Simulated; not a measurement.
# Os in place of Ru: HfRu and HfOs

Theory: DFT PBE, scalar-relativistic, plane waves, PAW. Settings: cutoff 420 eV, Γ-centred meshes spaced at most about 0.3 Å⁻¹, and about 0.25 Å⁻¹ or finer for metals (2π included), Gaussian smearing. No spin polarisation.

Energies over the elements count from the elements' standard structures at the same level, with no fitted energy shifts.

HfRu in the caesium chloride type (Pm-3m (No. 221); COD) has a = 3.248 Å, 17.13 Å³/atom, shortest distance 2.81 Å (Hf–Ru), formation energy -0.77 eV/atom, no gap on its mesh:

```yaml
crystal:
  lattice:
    - [3.24776, 0.00000, 0.00000]
    - [0.00000, 3.24776, 0.00000]
    - [0.00000, 0.00000, 3.24776]
  atoms:
    - { symbol: Hf, position: [0.00000, 0.00000, 0.00000] }
    - { symbol: Ru, position: [0.50000, 0.50000, 0.50000] }
```

Task: The element Os takes the place of Ru, and the cell is relaxed in the same type. What changes?

Result: HfOs (COD) has a = 3.261 Å, 17.33 Å³/atom, shortest distance 2.82 Å (Hf–Os), formation energy -0.66 eV/atom, no gap on its mesh. The volume per atom changes by +1.2 % and the formation energy by +0.11 eV/atom (from unrounded values). The covalent radius goes from 1.46 Å (Ru) to 1.44 Å (Os), a change of -0.02 Å, and the nearest contact of that site goes from 2.81 Å (Ru–Hf) to 2.82 Å (Os–Hf); the electronegativity goes from 2.20 to 2.20.

```
CELL_PARAMETERS angstrom
3.26064 0.00000 0.00000
0.00000 3.26064 0.00000
0.00000 0.00000 3.26064
ATOMIC_POSITIONS crystal
Hf 0.00000 0.00000 0.00000
Os 0.50000 0.50000 0.50000
```

These runs have no spin–orbit coupling, which can matter for Hf and Os. A negative formation energy doesn't yet make a cell stable against other compositions.
